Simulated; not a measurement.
## MgCu2: enthalpy against pressure

MgCu2, Fd-3m, a = 6.935 Å. The structure is a COD entry; whether it is the stable form wasn't checked. The program: PBEsol, PAW, 420 eV, Γ-centred 10×10×10 mesh on 6 atoms, Gaussian smearing 0.10 eV; no spin polarisation. Cell and atoms are relaxed at each pressure, and no other structure is tried, so the rows at high pressure may lie past a change of phase. y is the enthalpy over the state at zero pressure; there V0 = 13.899 Å³/atom. The pressures are the targets, met within 0.05 GPa.

| P (GPa) | y (eV/atom) |
| --- | --- |
| -1.0 | -0.0872 |
| 0.0 | 0.0000 |
| 1.0 | 0.0864 |
| 4.0 | 0.3408 |
| 12.0 | 0.9914 |
| 25.0 | 1.9825 |
| 50.0 | ? |
| 90.0 | 6.2599 |

Task: Fit y = c1 P + c2 P² + c3 P³ to the other rows, say what c1 and c2 mean, and predict the missing value.

Result: Least squares on the rows shown. y = 0.086222 P − 0.00031249 P² + 1.4144×10⁻⁶ P³. Since dH/dP = V, c1 is V0: 0.086222 eV/GPa × 160.2 = 13.813 Å³ against 13.899; c2 = −V0/(2B0) gives B0 = 138 GPa, where a Birch–Murnaghan fit to the volumes of the same runs (not shown) gives 105 GPa: a cubic over this range folds the higher terms into c2. Above P = −c2/(3 c3) = 74 GPa the cubic's slope, the volume, would rise with pressure, so the form fails there. At P = 50.0 the fit asked for gives 3.7067 eV/atom. The run gave 3.7324 eV/atom, so the fit is 0.0257 eV/atom too low, 0.4 % of the span of the series, against an rms of 0.0006 eV/atom on the fitted rows. With a term in P⁴ added, a fit to the same known rows predicts 3.7547 eV/atom, which misses by about as much or more on the other side: the known rows don't fix the higher terms.

Cost: 8 of the runs behind this (inputs of 6 atoms) took 31 to 55 s of wall time each (median 44 s), on one thread of AMD EPYC 7R43 (Zen 3) or Arm Neoverse V2. For example: PBEsol cell relaxation, 46 s. Launch command: `dft run input.yaml --threads 1 --pin off --max-ram 2560MiB --backend cpu --events-out ev --progress --plain --runs-dir out`. The hosts were shared with other jobs. The program was a development build.
